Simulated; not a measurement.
## Si2Ni: the effect of functional

The system is Si2Ni.

```
Ni Si
1.0
     0.00000    2.70300    2.70300
     2.70300    0.00000    2.70300
     2.70300    2.70300    0.00000
Ni Si
1 2
Direct
  0.00000 0.00000 0.00000
  0.75000 0.75000 0.75000
  0.25000 0.25000 0.25000
```

Alike in all runs:

```yaml
Program: an electronic-structure code
Task: band structure
Potentials_or_basis: all-electron LAPW, scalar-relativistic
Cutoff: 269 eV (chosen from the basis error)
Basis_error_allowed: 0.002 eV/atom
k_mesh: 9 × 9 × 9
Occupations: fermi-dirac, width 0.05 eV
Spin: collinear spin, ferromagnetic start
Starting_moments: "[1.0, 0.0, 0.0] μB"
```

```csv
functional,pressure (GPa)
PBEsol,-0.9
LDA,-4.3
r2SCAN,?
```

What does the run with functional r2SCAN give?

Pressure -1.5 GPa.

Caveats: the starting moments weren't kept.

Runs at the PBE level aren't shown here.

Wall-clock times with 3 atoms in the input: LDA band structure, 9.7 s; PBEsol band structure, 9.7 s; r2SCAN band structure, 17 s. They ran on 4 threads of Arm Neoverse V2. This isn't a like-for-like benchmark. The hosts were shared with other jobs. The program was a development build.
